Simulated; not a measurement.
# HCl (P1): convergence with wavefunction cutoff

Aim: find how far wavefunction cutoff must go before the results for HCl settle, at LDA. This setting moves, with any that are tied to it; all else stays.

All numbers are computed with an electronic-structure code; they aren't measurements. Logs are shortened: lines on timing, memory, paths and dates and some standing lists are left out, and cuts for length are marked.

### 1 The cell of the first run

The typed cell holds 2 atoms: a = 4.183 Å, b = 4.183 Å, c = 4.183 Å, α = 118.92°, β = 93.19°, γ = 117.44°.

The cell comes from a database or a generator and needn't be the stable form of this composition.

The cell isn't the ideal one: atoms moved at random, drawn with an rms of 0.05 Å.

### 2 With wavefunction cutoff 200 eV

input.yaml reads:

```yaml
crystal:
  lattice:
    - [-2.125369, 2.874181, 2.171904]
    - [2.125369, -2.874181, 2.171904]
    - [2.125369, 2.874181, -2.171904]
  atoms:
    - { symbol: Cl, position: [0.982818, 0.981461, -0.003413] }
    - { symbol: H, position: [0.693188, 0.701136, 0.007181] }
hamiltonian:
  xc: lda
  pseudopotentials: { kind: paw }
kpoints:
  mp_grid: { grid: [6, 6, 6] }
scf:
  occupations: { method: fermi_dirac, width: 0.05 }
output:
  forces: true
  stress: true
  eigenvalues: true
basis:
  ecutwfc: "200 eV"
```

Potentials or basis: built-in PAW.

The run is started by

```console
$ dft run input.yaml --threads 2 --pin off --max-ram 5632MiB --backend cpu --events-out ev --progress --plain --runs-dir out
```

Log:

```text
Warning: basis.ecutwfc = 200 eV is below the records' recommended 420 eV, and the density's cutoff is lower with it unless basis.ecutrho_ratio is high enough to keep the records' density cutoff: compare with a run at a higher cutoff
Warning: RAYON_NUM_THREADS=2 ignored (pool sized by the plan → 2); use --threads N
Engine: dft, aarch64-unknown-linux-gnu
Pseudopotentials: kind: paw
Pseudopotential: Cl, paw, valence charge 7, recommended cutoff 420 eV (normal), Cl.paw
Pseudopotential: H, paw, valence charge 1, recommended cutoff 420 eV (normal), H.paw
Functional definition: SPW92
  exchange = slater_x
  correlation = pw_c
Crystal: 2 atoms, lattice volume = 53.070 Å³
Basis set: ecut = 200 eV, 331 PW (Γ)
Bands: 8, of which v1, the nominal top of the filled ones, is band 4 counted from 1 (3 counted from 0)
Symmetry: 1 space group operations
Space group: P1 (ITA 1), of the structure as read, at distance tolerance 3.8e-5 Å
k-points: 112 of 216 (time reversal used)
Non-local potential: Cl, projectors of the file, l = 0: 2, l = 1: 2, l = 2: 2
Non-local potential: H, projectors of the file, l = 0: 2, l = 1: 1
PAW form: soft (Blöchl's): semilocal exchange-correlation on the pseudo side does not see the compensation charge
PAW frozen core: Cl, regenerated for the run's functional, and the local potential with it (the file was generated under x = pbe(κ = 0.804, μ = 0.2195149727645171), c = pbe(β = 0.06672455060314922))
PAW one-centre angular grid: Cl, 110 points (default); XC on 64 Gauss nodes
PAW one-centre angular grid: H, 110 points (default); XC on 64 Gauss nodes
Initial density: superposition of atomic densities (neutral atoms: chi_scale 0, normalization atom), corrected by the library's trained network
Initial wavefunctions: pseudopotential atomic-orbital guess
Functional: x = slater, c = lda
SCF iter   1: F=—  HF=-1059.734807 eV  |F-HF|=—  |Δ(HF+E_count)|=         —  Δρ=1.21e-2  dr2=2.96e-2  ethr=1.77e-3  ⟨swp⟩=6.1  Hψ=7180  notcnv=0
preconditioner: auto → none  [insulator: Δε(μ)=4.824 eV  Ē_g=14.139 eV  σ=0.050 eV  W_gap=1.00  n_scr=8 (ndim 8)  ℏωp=14.4 eV  f_vac=0.161  D(μ)=0.00/eV (n_scr^D=0)  ε∞_Penn≈2.0]
SCF iter   2: F=—  HF=-1059.729145 eV  |F-HF|=—  |Δ(HF+E_count)|=   5.66e-3  Δρ=5.53e-3  dr2=3.88e-3  ethr=3.70e-4  ⟨swp⟩=2.5  Hψ=2362  notcnv=0
SCF iter   3: F=—  HF=-1059.729338 eV  |F-HF|=—  |Δ(HF+E_count)|=   1.93e-4  Δρ=1.22e-3  dr2=2.23e-4  ethr=4.85e-5  ⟨swp⟩=1.8  Hψ=1088  notcnv=0
SCF iter   4: F=—  HF=-1059.729369 eV  |F-HF|=—  |Δ(HF+E_count)|=   3.05e-5  Δρ=2.19e-4  dr2=6.74e-6  ethr=2.79e-6  ⟨swp⟩=2.1  Hψ=1299  notcnv=0
SCF iter   5: F=—  HF=-1059.729370 eV  |F-HF|=—  |Δ(HF+E_count)|=   1.07e-6  Δρ=3.34e-5  dr2=8.50e-7  ethr=8.43e-8  ⟨swp⟩=2.3  Hψ=1345  notcnv=0
SCF iter   6: F=-1059.729369 eV  HF=-1059.729369 eV  |F-HF|=9.25e-9  |Δ(HF+E_count)|=   3.04e-7  Δρ=7.09e-6  dr2=1.99e-8  ethr=1.25e-9  ⟨swp⟩=2.9  Hψ=3310  notcnv=0
SCF 1 converged in 6 iterations: F = -1059.729369 eV  dr2 = 1.99e-8
SCF converged after 6 iterations
Free energy (F): -1059.729369 eV
Harris-Foulkes:  -1059.729369 eV  (|F-HF|=9.25e-9)
Internal energy: -1059.729369 eV  (E = F + TS)
E sigma→0 (E₀):  -1059.729369 eV
Fermi energy:    -0.906679 eV
--- Per-component energies (eV) ---
  E_band       = -64.762192
  E_kinetic    = 172.760536
  E_local      = -375.198557  (includes V_loc(G=0)·N_el)
  E_nonlocal   = 31.137352
  E_hartree    = 117.941632
  E_xc         = -113.206010
  E_vxc        = -131.031630  (∫ρ·V_xc dr)
  E_paw        = -625.355340  (= ΣΔE_a)
  E_vpaw       = 1.676855  (= ΣTr[D̂ρ^β])
  E_aug_tail   = 0.009502  (compensation charges beyond the density's cutoff)
  E_ewald      = -268.008976
  E_core_change = 0.190492  (= ΣΔE_core)
  E_smearing   = -0.000000  (= −TS)
  E_closure    = -0.000000  (closes the sum)
  Σ components = -1059.729369   (vs F -1059.729369, Δ=0.00e0)
--- Forces (eV/Å), atoms counted from 1 ---
  atom   1  Cl    -0.05681709    -0.00484848     1.41765137
  atom   2  H      0.05681897     0.00484744    -1.41768166
  max |Σ_I F_I| component: 3.03e-5 eV/Å
--- Stress (GPa, compression-positive) ---
       -0.746813       0.000528      -0.171222
        0.000528      -1.096179      -0.012728
       -0.171221      -0.012728       4.806807
  P = ⅓ Tr σ = 0.9879 GPa (9.879 kbar)
--- Band table (eV; the first three rows and the last of 112) ---
  k-point 0: bands = ["-17.2137", "-7.1420", "-3.4307", "-3.4012", "1.4699", "5.3505", "8.1671", "9.0635"]
  k-point 1: bands = ["-17.1840", "-7.1744", "-3.7442", "-3.4376", "1.8679", "5.3771", "8.2571", "8.5154"]
  k-point 2: bands = ["-17.1237", "-7.2271", "-4.2924", "-3.4879", "2.3416", "5.8589", "7.6832", "7.9994"]
  k-point 111: bands = ["-17.0316", "-7.3883", "-4.4151", "-3.8057", "2.1716", "5.5884", "8.0926", "10.8253"]
```

It took 0.71 s on 2 threads of Arm Neoverse V2, shared host; peak memory 0.26 GiB.

What came out:

| Property | Result |
| --- | --- |
| Free energy | -1059.7294 eV |
| Pressure | 1.0 GPa |
| Largest force | 1.419 eV/Å |
| Band gap on the k mesh | 4.87 eV, direct |

### 3 With wavefunction cutoff 250 eV

Edit input.yaml of step 2 so:

```diff
@@ -20,2 +20,2 @@
 basis:
-  ecutwfc: "200 eV"
+  ecutwfc: "250 eV"
```

Potentials or basis: built-in PAW.

The run is started by

```console
$ dft run input.yaml --threads 2 --pin off --max-ram 5632MiB --backend cpu --events-out ev --progress --plain --runs-dir out
```

It took 1 s on 2 threads of Arm Neoverse V2, shared host; peak memory 0.28 GiB.

What came out:

```yaml
Free_energy: -1060.1837 eV
Pressure: 0.8 GPa
Largest_force: 1.279 eV/Å
Band_gap_on_the_k_mesh: 4.90 eV, direct
```

### 4 With wavefunction cutoff 300 eV

Edit input.yaml of step 3 so:

```diff
@@ -20,2 +20,2 @@
 basis:
-  ecutwfc: "250 eV"
+  ecutwfc: "300 eV"
```

The run is started by

```console
$ dft run input.yaml --threads 2 --pin off --max-ram 5632MiB --backend cpu --events-out ev --progress --plain --runs-dir out
```

Run time: 1.1 s. Hardware: 2 threads of Arm Neoverse V2, shared host; peak memory 0.29 GiB.

Results:

```yaml
Free_energy: -1060.2928 eV
Pressure: 0.7 GPa
Largest_force: 1.174 eV/Å
Band_gap_on_the_k_mesh: 4.91 eV, direct
```

### 5 With wavefunction cutoff 350 eV

Edit input.yaml of step 4 so:

```diff
@@ -20,2 +20,2 @@
 basis:
-  ecutwfc: "300 eV"
+  ecutwfc: "350 eV"
```

The run is started by

```console
$ dft run input.yaml --threads 2 --pin off --max-ram 5632MiB --backend cpu --events-out ev --progress --plain --runs-dir out
```

Run time: 1.4 s. Hardware: 2 threads of Arm Neoverse V2, shared host; peak memory 0.31 GiB.

What came out:

```
Free energy            : -1060.3191 eV
Pressure               : 0.6 GPa
Largest force          : 1.134 eV/Å
Band gap on the k mesh : 4.91 eV, direct
```

### 6 With wavefunction cutoff 400 eV

Edit input.yaml of step 5 so:

```diff
@@ -20,2 +20,2 @@
 basis:
-  ecutwfc: "350 eV"
+  ecutwfc: "400 eV"
```

Potentials or basis: built-in PAW.

The run is started by

```console
$ dft run input.yaml --threads 2 --pin off --max-ram 5632MiB --backend cpu --events-out ev --progress --plain --runs-dir out
```

It took 1.6 s on 2 threads of Arm Neoverse V2, shared host; peak memory 0.33 GiB.

Results (log left out):

```yaml
Free_energy: -1060.3259 eV
Pressure: 0.6 GPa
Largest_force: 1.122 eV/Å
Band_gap_on_the_k_mesh: 4.91 eV, direct
```

### 7 With wavefunction cutoff 450 eV

Edit input.yaml of step 6 so:

```diff
@@ -20,2 +20,2 @@
 basis:
-  ecutwfc: "400 eV"
+  ecutwfc: "450 eV"
```

The run is started by

```console
$ dft run input.yaml --threads 2 --pin off --max-ram 5632MiB --backend cpu --events-out ev --progress --plain --runs-dir out
```

Wall time 1.8 s (2 threads of Arm Neoverse V2, shared host); peak memory 0.34 GiB.

The run converged. Its results:

```
Free energy            : -1060.3282 eV
Pressure               : 0.6 GPa
Largest force          : 1.118 eV/Å
Band gap on the k mesh : 4.91 eV, direct
```

### 8 With wavefunction cutoff 500 eV

Edit input.yaml of step 7 so:

```diff
@@ -20,2 +20,2 @@
 basis:
-  ecutwfc: "450 eV"
+  ecutwfc: "500 eV"
```

The run is started by

```console
$ dft run input.yaml --threads 2 --pin off --max-ram 5632MiB --backend cpu --events-out ev --progress --plain --runs-dir out
```

Run time: 2.4 s. Hardware: 2 threads of Arm Neoverse V2, shared host; peak memory 0.36 GiB.

Results (log left out):

```yaml
Free_energy: -1060.3292 eV
Pressure: 0.6 GPa
Largest_force: 1.115 eV/Å
Band_gap_on_the_k_mesh: 4.91 eV, direct
```

### 9 With wavefunction cutoff 600 eV

Edit input.yaml of step 8 so:

```diff
@@ -20,2 +20,2 @@
 basis:
-  ecutwfc: "500 eV"
+  ecutwfc: "600 eV"
```

Potentials or basis: built-in PAW.

The run is started by

```console
$ dft run input.yaml --threads 2 --pin off --max-ram 5632MiB --backend cpu --events-out ev --progress --plain --runs-dir out
```

Run time: 3 s. Hardware: 2 threads of Arm Neoverse V2, shared host; peak memory 0.39 GiB.

It converged, with:

| Quantity | Value |
| --- | --- |
| Free energy | -1060.3301 eV |
| Pressure | 0.6 GPa |
| Largest force | 1.113 eV/Å |
| Band gap on the k mesh | 4.90 eV, direct |

### 10 With wavefunction cutoff 800 eV

Edit input.yaml of step 9 so:

```diff
@@ -20,2 +20,2 @@
 basis:
-  ecutwfc: "600 eV"
+  ecutwfc: "800 eV"
```

The run is started by

```console
$ dft run input.yaml --threads 2 --pin off --max-ram 5632MiB --backend cpu --events-out ev --progress --plain --runs-dir out
```

It took 3.9 s on 2 threads of Arm Neoverse V2, shared host; peak memory 0.46 GiB.

It converged, with:

```
Free energy            : -1060.3305 eV
Pressure               : 0.6 GPa
Largest force          : 1.112 eV/Å
Band gap on the k mesh : 4.90 eV, direct
```

### 11 The series at a glance

| wavefunction cutoff | energy less the tightest run, at zero smearing (meV/atom) | pressure (GPa) | largest force (eV/Å) | gap on the mesh (eV) | SCF cycles | CPU time (s) | peak memory (GiB) |
| --- | --- | --- | --- | --- | --- | --- | --- |
| 200 eV | 300.55 | 0.99 | 1.419 | 4.871 | 6 | 1.3 | 0.26 |
| 250 eV | 73.38 | 0.82 | 1.279 | 4.903 | 6 | 1.9 | 0.28 |
| 300 eV | 18.84 | 0.69 | 1.174 | 4.905 | 6 | 2 | 0.29 |
| 350 eV | 5.70 | 0.64 | 1.134 | 4.905 | 6 | 2.6 | 0.31 |
| 400 eV | 2.29 | 0.63 | 1.122 | 4.905 | 6 | 3.1 | 0.33 |
| 450 eV | 1.13 | 0.62 | 1.118 | 4.905 | 6 | 3.5 | 0.34 |
| 500 eV | 0.61 | 0.62 | 1.115 | 4.905 | 6 | 4.7 | 0.36 |
| 600 eV | 0.20 | 0.62 | 1.113 | 4.905 | 6 | 5.9 | 0.39 |
| 800 eV | 0.00 | 0.61 | 1.112 | 4.905 | 6 | 7.6 | 0.46 |

Against the tightest run, the energy stays within 1 meV/atom from 500 eV on; the pressure stays within 0.1 GPa from 300 eV on; the largest force stays within 0.005 eV/Å from 500 eV on; the gap on the mesh stays within 0.01 eV from 250 eV on. The tightest run that finished is the yardstick and may itself not be fully converged.

Caveats: the PAW data sets come from PBE, with cores solved anew for the run's functional, which leaves a small shift of forces and pressure.
